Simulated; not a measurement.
# YCl under changes of volume

One of the cells (27.969 Å³/atom); the others are scaled copies at fixed shape and fractional positions:

```xyz
4
Lattice="1.8761 1.0832 9.1750 -1.8761 1.0832 9.1750 0.0000 -2.1664 9.1750" Properties=species:S:1:pos:R:3 pbc="T T T"
Y     0.0000    0.0000   21.5568
Y     0.0000    0.0000    5.9682
Cl    0.0000    0.0000   16.8370
Cl    0.0000    0.0000   10.6880
```

* Program: an electronic-structure code
* Functional: LDA
* Potentials or basis: built-in PAW
* Cutoff: 420 eV (not typed: the program's choice for these potentials)
* k mesh: 8 × 8 × 8
* Occupations: fermi-dirac, width 0.05 eV
* Spin: no spin polarisation

```csv
volume (Å³/atom),energy over the lowest point (meV/atom),pressure (GPa),largest force (eV/Å)
26.291,0.00,0.5,0.267
26.850,?,?,?
27.409,4.78,-1.6,0.168
27.969,12.19,-2.5,0.223
28.528,22.55,-3.3,0.282
29.087,35.58,-4.1,0.395
29.647,51.03,-4.7,0.501
```

What does the run at 26.850 Å³/atom give?

Energy over the lowest point 0.61 meV/atom; pressure -0.6 GPa; largest force 0.114 eV/Å.

Worked out: A Birch-Murnaghan fit of order 3 (a polynomial in V^(-2/3)) to the other rows has its minimum at 26.48 Å³/atom with B0 = V·E''(V) = 52 GPa and B' = 3.7 at fixed shape and positions, which overstates the stiffness. It gives 0.60 meV/atom at 26.850 Å³/atom, against the run's 0.61, and -dE/dV = -0.7 GPa, against -0.6.

Energies are extrapolated to zero smearing.

Caveats: the PAW data sets come from PBE, with cores solved anew for the run's functional, which leaves a small shift of forces and pressure.

Time and hardware: 7 timed runs behind this (LDA single point; inputs of 4 atoms) took 4.8 to 7.5 s of wall time each (median 6.9 s), on 2 threads of Arm Neoverse V1. Launch command: `dft run input.yaml --threads 2 --pin off --max-ram 5632MiB --backend cpu --events-out ev --progress --plain --runs-dir out`. The hosts were shared with other jobs. The program was a development build.
